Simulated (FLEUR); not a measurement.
**ZrTiN2: equation of state with LDA**

Crystal: ZrTiN2.

```
Zr Ti N
1.0
     3.15874    0.00000    0.00000
     0.00000    3.15874    0.00000
     0.00000    0.00000    4.45966
Zr Ti N
1 1 2
Direct
  0.00000 0.00000 0.00000
  0.50000 0.50000 0.50000
  0.50000 0.50000 0.00000
  0.00000 0.00000 0.50000
```

The cell comes from a database or a generator and needn't be the stable form of this composition.

| Property | Result |
| --- | --- |
| Program | FLEUR MaX-R8.1 (later development tree) |
| Task | equation of state |
| Functional | LDA |
| Potentials or basis | all-electron |
| Basis | FLAPW |
| Kmax | 4.83 1/bohr |
| k mesh | 8 × 8 × 6 |
| Occupations | fermi-dirac, width 0.05 eV |
| Spin | no spin polarisation |

```yaml
Equilibrium_volume: "10.47 Å³/atom (rough: see the caveat)"
Bulk_modulus_at_fixed_shape_and_positions: 293 GPa (rough)
```

Energy against volume, from the lowest point:
```
volume (Å³/atom)  energy (meV/atom)
          10.457               0.00
          10.679               3.53
          11.124              33.14
          11.569              87.71
          11.792             122.75
```

Caveat: the minimum lies near or beyond the end of the volumes run; the cell was scaled at fixed shape and fractional positions, which overstates the stiffness of a crystal with free parameters, most of all of layers and chains.
